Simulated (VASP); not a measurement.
# HgTe (Fm-3m) in VASP: notebook

The runs below take HgTe through relaxation of the atoms, single point, with PBE.

Everything below comes from runs of VASP 6.6.1. Logs are shortened: lines on timing, memory, paths and dates and some standing lists are left out, and cuts for length are marked.

## 1. Starting point

The structure is cubic, space group Fm-3m (No. 225). Conventional cell: a = 6.360 Å, b = 6.360 Å, c = 6.360 Å, α = 90.00°, β = 90.00°, γ = 90.00°. Around Hg (site symmetry m-3m) lie 6 Te at 3.18 Å. Te (site symmetry m-3m) is surrounded by 6 Hg at 3.18 Å.

Measurements of this composition are mostly on another form, of space group No. 216.

## 2. Relaxation of the atoms, PBE (atoms moved at random, drawn with an rms of 0.1 Å)

Contents of run.py:

```python
from ase.calculators.vasp import Vasp
from ase.io import read

atoms = read('HgTe.cif')
calc = Vasp(
    directory='calc',
    xc='pbe',
    pp='PBE',
    setups='recommended',
    prec='Accurate',
    encut=520,
    ediff=1e-07,
    ismear=-1,
    sigma=0.05,
    lreal=False,
    lasph=True,
    nelm=100,
    algo='Fast',
    isif=2,
    lwave=False,
    lcharg=False,
    ibrion=2,
    nsw=60,
    ediffg=-0.02,
    kpts=[7, 7, 7],
    gamma=True,
)
atoms.calc = calc

print('energy (eV):', atoms.get_potential_energy())
print('free energy (eV):', atoms.get_potential_energy(force_consistent=True))
print('forces (eV/A):')
print(atoms.get_forces())
print('stress (eV/A^3, Voigt):', atoms.get_stress())
print('Fermi level (eV):', calc.get_fermi_level())
print('cell (A, degrees):', atoms.cell.cellpar())
print('volume (A^3):', atoms.get_volume())
print('scaled positions:')
print(atoms.get_scaled_positions())
```

Contents of HgTe.cif:

```cif
data_HgTe
_cell_length_a 4.49719913
_cell_length_b 4.49719913
_cell_length_c 4.49719913
_cell_angle_alpha 60.00000000
_cell_angle_beta 60.00000000
_cell_angle_gamma 60.00000000
_space_group_name_H-M_alt 'P1'
_space_group_name_Hall 'P 1'
_space_group_IT_number 1
loop_
_space_group_symop_operation_xyz
'x,y,z'
loop_
_atom_site_label
_atom_site_type_symbol
_atom_site_symmetry_multiplicity
_atom_site_Wyckoff_symbol
_atom_site_fract_x
_atom_site_fract_y
_atom_site_fract_z
_atom_site_occupancy
Hg1 Hg 1 a -0.0256730000 0.0331900000 -0.0095200000 1
Te1 Te 1 a 0.4866100000 0.5010790000 0.5095520000 1
```

Potentials or basis: VASP PAW PBE potentials, release 64 (Hg, Te).

On the command line:

```
python run.py
```

Output:

```text
energy (eV): -3.27850793
free energy (eV): -3.28276516
forces (eV/A):
[[-0.00293121 -0.00209149 -0.00107619]
 [ 0.00293121  0.00209149  0.00107619]]
stress (eV/A^3, Voigt): [ 2.28784493e-02  2.28778688e-02  2.28788625e-02 -9.07577842e-08
  1.34098824e-06  3.39706617e-07]
Fermi level (eV): 3.10748889
cell (A, degrees): [ 4.49719913  4.49719913  4.49719913 60.         60.         60.        ]
volume (A^3): 64.31486407094309
scaled positions:
[[9.80695356e-01 1.74524666e-02 2.61197550e-04]
 [4.80241644e-01 5.16816533e-01 4.99770802e-01]]
```

OUTCAR:

```text
ENCUT = 520.000000
   EDIFF = 1.00e-07
   EDIFFG = -2.00e-02
   GGA = PE
   PREC = Accurate
   IBRION = 2
   ISIF = 2
   ISMEAR = -1
   NELM = 100
   NSW = 60
   LASPH = .TRUE.
   LREAL = .FALSE.

 ion  position               nearest neighbor table
   1  0.974  0.033  0.990-   2 3.08   2 3.12   2 3.14   2 3.22   2 3.24   2 3.28
   2  0.487  0.501  0.510-   1 3.08   1 3.12   1 3.14   1 3.22   1 3.24   1 3.28

  LATTYP: Found a face centered cubic cell.
 ALAT       =     6.3600000023

  Lattice vectors:

 A1 = (   4.4971991300,   0.0000000000,   0.0000000000)
 A2 = (   2.2485995650,   3.8946886925,   0.0000000000)
 A3 = (   2.2485995650,   1.2982295642,   3.6719477134)

Analysis of symmetry for initial positions (statically):
=====================================================================
 Subroutine PRICEL returns:
 Original cell was already a primitive cell.

 Routine SETGRP: Setting up the symmetry group for a
 face centered cubic supercell.

 Subroutine GETGRP returns: Found  1 space group operations
 (whereof  1 operations were pure point group operations)
 out of a pool of 48 trial point group operations.

The static configuration has the point symmetry C_1 .

Analysis of symmetry for dynamics (positions and initial velocities):
=====================================================================
 Subroutine PRICEL returns:
 Original cell was already a primitive cell.

 Routine SETGRP: Setting up the symmetry group for a
 face centered cubic supercell.

 Subroutine GETGRP returns: Found  1 space group operations
 (whereof  1 operations were pure point group operations)
 out of a pool of 48 trial point group operations.

The dynamic configuration has the point symmetry C_1 .

 Subroutine INISYM returns: Found  1 space group operations
 (whereof  1 operations are pure point group operations),
[... 152 lines left out ...]
  Direction    XX          YY          ZZ          XY          YZ          ZX
  --------------------------------------------------------------------------------------
  -------------------------------------------------------------------------------------
  Total       -1.3781984     -1.4367406     -1.4069473     -0.0185417     -0.0217755      0.0290207
  in kB      -34.3329370    -35.7913092    -35.0491148     -0.4619002     -0.5424587      0.7229493
  external PRESSURE =     -35.0577870 kB  Pullay stress =       0.0000000 kB
[... 167 lines left out ...]
--------------------------------------- Ionic step        6  -------------------------------------------

 number of electron      18.0000000 magnetization

 Free energy of the ion-electron system (eV)
  ---------------------------------------------------
  ext. energy  EPLUGINS =         0.00000000
  ---------------------------------------------------
  free energy    TOTEN  =        -3.28276516 eV

  energy without entropy =       -3.27425071  energy(sigma->0) =       -3.27850793

 E-fermi :   3.1075     XC(G=0):  -9.2807

 val. band max:        3.0911188758   @ k =  -0.2857  -0.1429  -0.1429
 cond. band min:       3.1993674385   @ k =   0.4286   0.0000   0.0000
 fundamental gap:      0.1082485627
 Fermi energy:         3.1074888910

 k-point     1 :       0.0000    0.0000    0.0000
  band No.  band energies     occupation
      1      -8.1726      2.00000
      2      -3.1972      2.00000
      3      -3.1972      2.00000
      4      -3.1472      2.00000
      5      -3.1472      2.00000
      6      -3.1472      2.00000
      7       1.6984      2.00000
      8       2.5442      1.99997
      9       2.5442      1.99997
     10       2.5443      1.99997
     11      10.5620      0.00000
     12      10.5809      0.00000
     13      10.5878      0.00000
[... 354 lines left out ...]
  band No.  band energies     occupation
      1      -7.7468      2.00000
      2      -3.3697      2.00000
      3      -3.2371      2.00000
      4      -3.1869      2.00000
      5      -3.0956      2.00000
      6      -3.0744      2.00000
      7      -0.5041      2.00000
      8       2.2571      2.00000
      9       2.4618      2.00000
     10       4.6409      0.00000
     11       7.4206      0.00000
     12       8.8690      0.00000
     13       9.4001      0.00000

 [... further k-points ...]

------------------------ aborting loop because EDIFF is reached ----------------------------------------

  FORCE on cell =-STRESS in cart. coord.  units (eV):
  Direction    XX          YY          ZZ          XY          YZ          ZX
  --------------------------------------------------------------------------------------
  -------------------------------------------------------------------------------------
  Total       -1.4714237     -1.4713864     -1.4714503     -0.0000218      0.0000058     -0.0000862
  in kB      -36.6553166    -36.6543866    -36.6559785     -0.0005437      0.0001454     -0.0021485
  external PRESSURE =     -36.6552272 kB  Pullay stress =       0.0000000 kB
[... 17 lines left out ...]
  FREE ENERGIE OF THE ION-ELECTRON SYSTEM (eV)
  ---------------------------------------------------
  free  energy   TOTEN  =        -3.2827651562 eV

  energy  without entropy=       -3.2742507060  energy(sigma->0) =       -3.27850793

 reached required accuracy - stopping structural energy minimisation
```

INCAR:

```text
ENCUT = 520.000000
SIGMA = 0.050000
EDIFF = 1.00e-07
EDIFFG = -2.00e-02
ALGO = Fast
GGA = PE
PREC = Accurate
IBRION = 2
ISIF = 2
ISMEAR = -1
NELM = 100
NSW = 60
LASPH = .TRUE.
LCHARG = .FALSE.
LWAVE = .FALSE.
LREAL = .FALSE.
```

Run time: 8 min. Hardware: 1 thread of Intel Xeon Platinum 8488C (Sapphire Rapids), shared host; peak memory 0.33 GiB.

Results:

- Free energy: -3.2828 eV
- Energy gained by relaxing: 2.5 meV/atom
- Ionic steps: 6
- Pressure after relaxing: -3.7 GPa
- Largest force after relaxing: 0.004 eV/Å
- Band gap on the k mesh: none (metal or under the smearing width)

Forces on the atoms (eV/Å):
```
Hg  -0.003 -0.002 -0.001
Te   0.003  0.002  0.001
```

Step by step:
| step | energy change (eV) | largest force (eV/Å) | pressure (GPa) |
| --- | --- | --- | --- |
| 1 | 0.0000 | 0.0823 | -3.51 |
| 2 | -0.0006 | 0.0765 | -3.52 |
| 3 | -0.0023 | 0.0604 | -3.57 |
| 4 | -0.0044 | 0.0294 | -3.64 |
| 5 | -0.0043 | 0.0327 | -3.64 |
| 6 | -0.0051 | 0.0038 | -3.67 |

Final structure:
```
Hg Te
1.0
     4.49720    0.00000    0.00000
     2.24860    3.89469    0.00000
     2.24860    1.29823    3.67195
Hg Te
1 1
Cartesian
  4.4502 0.0683 0.0010
  4.4456 2.6617 1.8351
```

## 3. Single point, PBE

Contents of INCAR:

```
SYSTEM = HgTe
ALGO     = Normal         ! electronic algorithm
EDIFF    = 1E-6           ! SCF threshold, eV
ENCUT    = 500            ! plane-wave cutoff, eV
GGA      = PE             ! functional
ISIF     = 2              ! what is computed and relaxed
ISMEAR   = 0              ! smearing method
LASPH    = .TRUE.         ! aspherical terms in the spheres
LCHARG   = .FALSE.        ! write CHGCAR
LREAL    = .FALSE.        ! projectors in reciprocal space
LWAVE    = .FALSE.        ! write WAVECAR
NBANDS   = 16             ! bands
NELM     = 100            ! most SCF steps
PREC     = Accurate       ! precision mode
SIGMA    = 0.05           ! smearing width, eV
```

Contents of KPOINTS:

```
k-points
0
G
  7 7 7
  0 0 0
```

Contents of POSCAR:

```
HgTe
1.0
    0.0000000000      3.1800000000      3.1800000000
    3.1800000000      0.0000000000      3.1800000000
    3.1800000000      3.1800000000      0.0000000000
Hg Te
1 1
Direct
    0.0000000000      0.0000000000      0.0000000000
    0.5000000000      0.5000000000      0.5000000000
```

Potentials or basis: VASP PAW PBE potentials, release 64 (Hg, Te).

On the command line:

```
cat potpaw_PBE.64/Hg/POTCAR potpaw_PBE.64/Te/POTCAR > POTCAR
mpirun -np 1 vasp_std > vasp.out
```

OUTCAR:

```text
SYSTEM = HgTe
   EDIFF = 1E-6
   ENCUT = 500
   GGA = PE
   ISIF = 2
   ISMEAR = 0
   LASPH = .TRUE.
   LREAL = .FALSE.
   NELM = 100
   PREC = Accurate

 ion  position               nearest neighbor table
   1  0.000  0.000  0.000-   2 3.18   2 3.18   2 3.18   2 3.18   2 3.18   2 3.18
   2  0.500  0.500  0.500-   1 3.18   1 3.18   1 3.18   1 3.18   1 3.18   1 3.18

  LATTYP: Found a face centered cubic cell.
 ALAT       =     6.3600000000

  Lattice vectors:

 A1 = (   0.0000000000,   3.1800000000,   3.1800000000)
 A2 = (   3.1800000000,   0.0000000000,   3.1800000000)
 A3 = (   3.1800000000,   3.1800000000,   0.0000000000)

Analysis of symmetry for initial positions (statically):
=====================================================================
 Subroutine PRICEL returns:
 Original cell was already a primitive cell.

 Routine SETGRP: Setting up the symmetry group for a
 face centered cubic supercell.

 Subroutine GETGRP returns: Found 48 space group operations
 (whereof 48 operations were pure point group operations)
 out of a pool of 48 trial point group operations.

The static configuration has the point symmetry O_h .

Analysis of symmetry for dynamics (positions and initial velocities):
=====================================================================
 Subroutine PRICEL returns:
 Original cell was already a primitive cell.

 Routine SETGRP: Setting up the symmetry group for a
 face centered cubic supercell.

 Subroutine GETGRP returns: Found 48 space group operations
 (whereof 48 operations were pure point group operations)
 out of a pool of 48 trial point group operations.

The dynamic configuration has the point symmetry O_h .

 Subroutine INISYM returns: Found 48 space group operations
 (whereof 48 operations are pure point group operations),
 and found     1 'primitive' translations

----------------------------------------------------------------------------------------

[... 107 lines left out ...]
     AMIX_MAG =   1.60;   BMIX_MAG =  1.00
  volume/ion in A,a.u.               =      32.16       217.01
  Fermi-wavevector in a.u.,A,eV,Ry     =   1.070850  2.023613 15.602062  1.146719
  Thomas-Fermi vector in A             =   2.206572
   LORBIT       =      0    0 simple, 1 ext, 2 COOP (PROOUT), +10 PAW based schemes
   GGA     = PE    functional components
   LHFCALC =     F    Hartree Fock is set to
   AEXX    =    0.0000 exact exchange contribution
   IVDW    =     0    specifies the selected vdW correction
   LEPSILON=     F    determine dielectric tensor
   LRPA    =     F    only Hartree local field effects (RPA)
 non-spin polarized calculation
 Gauss-broadening in eV      SIGMA  =   0.05
  energy-cutoff  :      500.00
  volume of cell :       64.31
 maximum number of plane-waves:      1647
 NGX is ok and might be reduce to    36
   NGX = 17   NGY = 17   NGZ = 17

 number of electron      17.9999998 magnetization

 Free energy of the ion-electron system (eV)
  ---------------------------------------------------
  ext. energy  EPLUGINS =         0.00000000
  ---------------------------------------------------
  free energy    TOTEN  =        -3.27970933 eV

  energy without entropy =       -3.27883460  energy(sigma->0) =       -3.27927197

 E-fermi :   3.1142     XC(G=0):  -9.2807

 val. band max:        3.0914826030   @ k =  -0.1429   0.1429   0.0000
 cond. band min:       3.1997126787   @ k =   0.4286   0.0000   0.0000
 fundamental gap:      0.1082300757
 Fermi energy:         3.1141801407

 k-point     1 :       0.0000    0.0000    0.0000
  band No.  band energies     occupation
      1      -8.1721      2.00000
      2      -3.1987      2.00000
      3      -3.1987      2.00000
      4      -3.1487      2.00000
      5      -3.1487      2.00000
      6      -3.1487      2.00000
[... 357 lines left out ...]
      3      -3.1830      2.00000
      4      -3.1195      2.00000
      5      -2.9916      2.00000
      6      -2.7814      2.00000
[... 8 lines left out ...]
     15      13.1182      0.00000
     16      15.2424      0.00000

------------------------ aborting loop because EDIFF is reached ----------------------------------------

  FORCE on cell =-STRESS in cart. coord.  units (eV):
  Direction    XX          YY          ZZ          XY          YZ          ZX
  --------------------------------------------------------------------------------------
  -------------------------------------------------------------------------------------
  Total       -1.4812290     -1.4812290     -1.4812290     -0.0000000     -0.0000000      0.0000000
  in kB      -36.8995797    -36.8995797    -36.8995797     -0.0000000     -0.0000000      0.0000000
  external PRESSURE =     -36.8995797 kB  Pullay stress =       0.0000000 kB

 VOLUME and BASIS-vectors are now :
 -----------------------------------------------------------------------------
  energy-cutoff  :      500.00
  volume of cell :       64.31
      direct lattice vectors                 reciprocal lattice vectors
     0.000000000  3.180000000  3.180000000    -0.157232704  0.157232704  0.157232704
     3.180000000  0.000000000  3.180000000     0.157232704 -0.157232704  0.157232704
     3.180000000  3.180000000  0.000000000     0.157232704  0.157232704 -0.157232704

 POSITION                                       TOTAL-FORCE (eV/Angst)
 -----------------------------------------------------------------------------------
      0.00000      0.00000      0.00000         0.000000      0.000000      0.000000
      3.18000      3.18000      3.18000        -0.000000      0.000000     -0.000000
 -----------------------------------------------------------------------------------
    total drift:                               -0.000000      0.000000      0.000000

  FREE ENERGIE OF THE ION-ELECTRON SYSTEM (eV)
  ---------------------------------------------------
  free  energy   TOTEN  =        -3.2797093312 eV

  energy  without entropy=       -3.2788345990  energy(sigma->0) =       -3.27927197
```

OSZICAR:

```text
N       E                     dE             d eps       ncg     rms          rms(c)
DAV:   1     0.978929762271E+02    0.97893E+02   -0.78247E+03   648   0.944E+02
DAV:   2    -0.104737002093E+00   -0.97998E+02   -0.91438E+02   760   0.221E+02
DAV:   3    -0.343727167290E+01   -0.33325E+01   -0.33233E+01   784   0.413E+01
DAV:   4    -0.346143716520E+01   -0.24165E-01   -0.24164E-01   920   0.333E+00
DAV:   5    -0.346152390278E+01   -0.86738E-04   -0.86737E-04   824   0.160E-01    0.518E+00
DAV:   6    -0.328372504789E+01    0.17780E+00   -0.37359E-01   736   0.701E+00    0.428E+00
DAV:   7    -0.328005453335E+01    0.36705E-02   -0.50608E-02   744   0.151E+00    0.181E+00
DAV:   8    -0.327965019423E+01    0.40434E-03   -0.41920E-03   768   0.684E-01    0.338E-01
DAV:   9    -0.327967958203E+01   -0.29388E-04   -0.44154E-04   808   0.182E-01    0.408E-02
DAV:  10    -0.327970204722E+01   -0.22465E-04   -0.43615E-05   800   0.538E-02    0.286E-02
DAV:  11    -0.327970938719E+01   -0.73400E-05   -0.10059E-05   784   0.213E-02    0.112E-02
DAV:  12    -0.327970933119E+01    0.55999E-07   -0.86783E-07   512   0.672E-03
   1 F= -.32797093E+01 E0= -.32792720E+01  d E =-.874732E-03
```

Run time: 18 s. Hardware: 1 thread of Intel Xeon Platinum 8488C (Sapphire Rapids), shared host; peak memory 0.2 GiB.

What came out:

```yaml
Free_energy: -3.2797 eV
Pressure: -3.7 GPa
Band_gap_on_the_k_mesh: none (metal or under the smearing width)
```

## 4. Single point, PBE

Contents of run.py:

```python
from ase.calculators.vasp import Vasp
from ase.dft.bandgap import bandgap
from ase.spacegroup import crystal

atoms = crystal(
    ['Hg', 'Te'],
    basis=[[0.0, 0.0, 0.0], [0.5, 0.0, 0.0]],
    spacegroup=225,
    setting=1,
    cellpar=[6.36, 6.36, 6.36, 90.0, 90.0, 90.0],
    primitive_cell=True,
)
calc = Vasp(
    directory='calc',
    xc='pbe',
    pp='PBE',
    setups='minimal',
    prec='Accurate',
    encut=500,
    ediff=1e-06,
    ismear=0,
    sigma=0.05,
    lreal=False,
    lasph=True,
    nelm=100,
    algo='Normal',
    isif=2,
    lwave=False,
    lcharg=True,
    lelf=True,
    lvhar=True,
    kpts=[7, 7, 7],
    gamma=True,
    nbands=16,
)
atoms.calc = calc

print('energy (eV):', atoms.get_potential_energy())
print('free energy (eV):', atoms.get_potential_energy(force_consistent=True))
print('forces (eV/A):')
print(atoms.get_forces())
print('stress (eV/A^3, Voigt):', atoms.get_stress())
print('Fermi level (eV):', calc.get_fermi_level())
gap, top, bottom = bandgap(calc)
print('band gap (eV):', gap, 'from (spin, k, band)', top, 'to', bottom)
```

On the command line:

```
python run.py
```

It took 24 s on 1 thread of Intel Xeon Platinum 8488C (Sapphire Rapids), shared host; peak memory 0.2 GiB.

The run converged. Its results:

| Quantity | Value |
| --- | --- |
| Free energy | -3.2797 eV |
| Pressure | -3.7 GPa |
| Band gap on the k mesh | none (metal or under the smearing width) |

Levels at points of the mesh, in eV from the Fermi level:
| k point | band 5 | band 6 | band 7 | band 8 | band 9 | band 10 | band 11 | band 12 | band 13 | band 14 |
| --- | --- | --- | --- | --- | --- | --- | --- | --- | --- | --- |
| (0.00, 0.00, 0.00) | -6.26 | -6.26 | -1.42 | -0.57 | -0.57 | -0.57 | 7.44 | 7.44 | 7.44 | 7.54 |

Spin-orbit coupling is left out, which matters for the levels of Hg, Te.

## 5. The reference run

An earlier run on the cell as given: functional PBE; potentials or basis VASP PAW PBE potentials, release 64 (Hg, Te); cutoff 520 eV; k mesh 7 × 7 × 7; occupations fermi-dirac, width 0.05 eV; no spin polarisation.

- Pressure: -3.7 GPa
- Band gap on the k mesh: none (metal or under the smearing width)

## 6. Summary

| task | cell | cutoff (eV) | smearing | optimiser | gap on the mesh (eV) | pressure (GPa) |
| --- | --- | --- | --- | --- | --- | --- |
| relaxation of the atoms | atoms relaxed from: atoms moved at random, drawn with an rms of 0.1 Å | 520 | fermi-dirac 0.05 eV | vasp | none | -3.7 |
| single point | as given | 500 | gaussian 0.05 eV | - | none | -3.7 |
| single point | as given | 520 | fermi-dirac 0.05 eV | - | none | -3.7 |

Alike in all rows: level PBE; potentials or basis VASP PAW PBE potentials, release 64 (Hg, Te); no spin polarisation; k mesh 7 × 7 × 7.

Total energies depend on the potentials used, so only differences within one code and one set of settings carry meaning.
